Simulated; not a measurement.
A crystal relaxed with r2SCAN in a plane-wave code has space group P4/mbm (No. 127) and a = 7.738 Å, c = 5.947 Å.

```csv
atom,site,x,y,z
Rb,2a,0.5000,0.5000,0.0000
Rb,4h,0.1845,0.6845,0.5000
Xx,2b,0.5000,0.5000,0.5000
Xx,8k,0.6076,0.1076,0.8062
Pt,2d,0.5000,0.0000,0.0000
```

With r2SCAN the valence top lies at Z and the conduction bottom at k = (0.344, 0.349, 0), 3.02 eV higher; the smallest vertical gap, at Z, is 3.51 eV. HSE06 gives an indirect gap of 3.68 eV, from Z to k = (0.344, 0.349, 0); the least direct gap is 4.20 eV at Z. Meshes: r2SCAN 4×4×4, HSE06 2×2×4. r2SCAN's ε∞ is 3.0 along x and y, 3.1 along z.

**Question.** Which element is Xx?
A. Br
B. Cs
C. Li
D. H

**Answer.** D. Xx is H: Rb3PtH5 (P4/mbm) from a database of computed structures. Around Rb lie 2 H at 2.97 Å; around Rb lie 8 H at 2.83–2.96 Å; around H lie 6 Rb at 2.83–2.97 Å; around H lie 1 Pt at 1.65 Å and 3 Rb at 2.91–2.96 Å; around Pt lie 4 H at 1.65 Å.

No spin polarisation and no zero-point or thermal motion.

No spin-orbit coupling is included; it can move band edges with weight on the heavy atoms by tenths of an eV.

Where an edge lies off the special points, it is a point of the mesh or the k point where a search put PBE's edge or least direct gap, reused for the other functionals, whose own edges may lie a little apart.

Coordinates of k points refer to the reciprocal vectors of the primitive cell of the runs.

The meshes of the hybrids are coarse, so their gaps aren't converged to the digits shown.

For a response run the program warns that the ground state's bands aren't all converged, so ε∞ carries an extra error.

Run times: 7 timed runs behind this (inputs of 18 atoms) needed 42 s to 2.4 min of wall time each (median 54 s), on one NVIDIA H100 GPU, with 4 threads of AMD EPYC 7R13 (Zen 3). Of these: r2SCAN single point, 42 s; PBE band structure, 43 s; r2SCAN relaxation, 54 s; PBE relaxation, 73 s; HSE06 single point, 2.4 min. This isn't a like-for-like benchmark. The hosts were shared, so the times are rough. The program was a development build.
